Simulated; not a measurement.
Single points with PBEsol, PAW, spin-restricted, at the geometries given.

Question: Rank them by formation energy per atom at these unrelaxed geometries, against the elements' usual phases, most negative first.
A.
LiSn (420 eV, 6×10×4 mesh on the cell that ran, as a rule the primitive one, fermi-dirac 0.1 eV)
Space group P2/m (No. 10). a = 5.233 Å, b = 3.219 Å, c = 7.835 Å, α = 90.00°, β = 104.50°, γ = 90.00°
```tsv
atom	site	symmetry	x	y	z
Li	2n	m	0.2630	0.5000	0.3360
Sn	2m	m	0.2340	0.0000	0.6600
Li	1e	2/m	0.5000	0.5000	0.0000
Sn	1a	2/m	0.0000	0.0000	0.0000
```
B.
LaTe (420 eV, 9×9×9 mesh on the cell that ran, as a rule the primitive one, fermi-dirac 0.1 eV)
Space group Fm-3m (No. 225). a = 6.301 Å, b = 6.301 Å, c = 6.301 Å, α = 90.00°, β = 90.00°, γ = 90.00°
```tsv
atom	site	symmetry	x	y	z
La	4a	m-3m	0.0000	0.0000	0.0000
Te	4b	m-3m	0.5000	0.0000	0.0000
```
C.
ScS (420 eV, 8×8×8 mesh on the cell that ran, as a rule the primitive one, cold 0.0621 eV)
```
Sc S
1.0
     0.00000    2.75359    2.75359
     2.75359    0.00000    2.75359
     2.75359    2.75359    0.00000
Sc S
1 1
Cartesian
  0.0000 0.0000 0.0000
  2.7536 2.7536 2.7536
```

Answer: C (-1.80 eV), B (-1.59 eV), A (-0.35 eV).

Origins: LaTe, a known structure type with other elements, at an estimated volume; LiSn, a database entry at a rescaled volume; ScS, a known structure type with other elements, at an estimated volume. Caveats for one or more cells: odd electron count without spin polarisation, so a magnetic state may lie lower; many states at the Fermi level without spin polarisation, so a magnetic state may lie lower.

Timing: 3 timed runs behind this (inputs of 2 to 6 atoms) needed 8.5 s to 1.9 min of wall time each, on one thread (processor not recorded). The program was a development build.
